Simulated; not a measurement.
Relaxing TiCl₄

Method: DFT PBE, scalar-relativistic, plane waves, PAW. Cutoff 420 eV, Γ-centred k mesh, Gaussian smearing, no spin polarisation in the final step.

This is the end of a relaxation of cell and atoms.

```xyz
20
Lattice="10.8982 0.0000 0.0000 0.0000 7.2087 0.0000 -2.3282 0.0000 10.6393" Properties=species:S:1:pos:R:3 pbc="T T T"
Ti    1.2384    3.1098    6.8879
Ti    6.1675    6.7141    9.0710
Ti    7.3316    4.0989    3.7514
Ti    2.4025    0.4946    1.5683
Cl    2.6350    3.1251    8.5666
Cl    4.7709    6.7295    7.3923
Cl    5.9350    4.0835    2.0727
Cl    3.7991    0.4792    3.2470
Cl    1.9303    2.5589    1.0359
Cl    7.8038    6.1633    4.2837
Cl    6.6397    4.6497    9.6033
Cl    0.7662    1.0454    6.3556
Cl    0.5719    6.6558    2.1354
Cl    9.1622    3.0515    3.1843
Cl    7.9981    0.5528    8.5039
Cl   -0.5922    4.1571    7.4550
Cl    0.9794    6.6975   10.4943
Cl    6.4265    3.0932    5.4646
Cl    7.5906    0.5111    0.1450
Cl    2.1435    4.1155    5.1746
```

Formation energies are uncorrected and refer to the elements' standard structures at the same level (Cl₂ as a molecule).

Question: What space group does it have?

Answer: P2_1/c (No. 14). Conventional cell: a = 10.898 Å, b = 7.209 Å, c = 10.891 Å, β = 102.3°. Around Ti lie 4 Cl at 2.18 Å; Cl on Wyckoff site e (4 atoms of the primitive cell) is coordinated by 1 Ti at 2.18 Å; around Cl on Wyckoff site e (4 atoms of the primitive cell) lie 1 Ti at 2.18 Å; Cl on Wyckoff site e (4 atoms of the primitive cell) has 1 Ti at 2.18 Å.

Question: What is its formation energy per atom?

Answer: -1.661 eV/atom.

Question: Is it a metal?

Answer: No, the gap on the 2×4×2 mesh is 3.49 eV.

The final run used a 2×4×2 mesh on its 20-atom cell and 0.02 eV smearing. Weakly bound directions are ill-defined at this level, which has no dispersion term.

Cost: 3 runs of about 45 core-minutes in all, on Arm Neoverse V2 (shared hosts).